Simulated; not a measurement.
**ZrO₂: a ladder of calculations**

Cell of run 1: a measured structure from the Crystallography Open Database (COD).

Space group P2_1/c (No. 14); a = 5.0701, b = 5.2095, c = 5.1975 Å, β = 98.44°.

| site | Wyckoff | site symmetry | x | y | z |
| --- | --- | --- | --- | --- | --- |
| Zr | 4e | 1 | 0.2752 | 0.0372 | 0.2091 |
| O5 | 4e | 1 | 0.0819 | 0.3562 | 0.3208 |
| O9 | 4e | 1 | 0.4441 | 0.7584 | 0.4893 |

One atom of each set is listed.

Relaxed positions (PBE, cell held):

Zr (0.2769, 0.0402, 0.2106)
O5 (0.0836, 0.3614, 0.3195)
O9 (0.4451, 0.7603, 0.4850)

All runs are DFT with the program (plane waves and PAW, scalar-relativistic unless spin–orbit coupling is named, Γ-centred meshes, Fermi–Dirac smearing where given) in this cell.

Run 1: PBE, gradients read without the response of the cores, atoms as given; 420 eV, 4×4×4 k-points, smearing 0.02 eV.
Run 2: PBE, gradients read without the response of the cores, atoms relaxed; 420 eV, 4×4×4 k-points, smearing 0.02 eV.
Run 3: r2SCAN, gradients read without the response of the cores, at the relaxed atoms; 500 eV, 4×4×4 k-points, smearing 0.02 eV.

(1) What does each run give, and what moves the gradients most?

Results:

(1) 

```
run  Zr V_zz (η)  O5 V_zz (η)   O9 V_zz (η)
  1  7.00 (0.43)  1.60 (0.71)  -1.25 (0.61)
  2  7.04 (0.32)  1.51 (0.92)  -1.36 (0.65)
  3  7.12 (0.31)  1.51 (0.98)  -1.44 (0.62)
```

V_zz in 10²¹ V/m². Against run 1, the gradient tensors on these sites move by at most 1.85 in run 2 (Zr), 1.82 in run 3 (Zr). Taken one at a time, the positions of the atoms (as given or relaxed) move the tensors on these sites by up to 1.85 (largest principal value of the change, on Zr), the functional (r2SCAN with its higher cutoff) by 0.09 (O9).

Without spin–orbit coupling (the program notes it for Zr) the gradients can shift by some per cent, and by up to a factor of two, as the program warns. In run 1 the atoms aren't at the calculated equilibrium (largest force 0.38 eV/Å). The cell isn't the equilibrium one in runs 1, 2, 3 (calculated pressure 10, 10, 6 GPa), and the entry's cell may itself be off.

Run times: 3 timed runs behind this (inputs of 12 atoms) needed 9 to 27 s of wall time each, on one thread of AMD EPYC 9R14 (Zen 4). Launch command: `dft run input.yaml --threads 1 --pin off --max-ram 3072MiB --backend cpu --events-out ev --progress --plain --runs-dir out`. The hosts were shared, and the program was a development build.
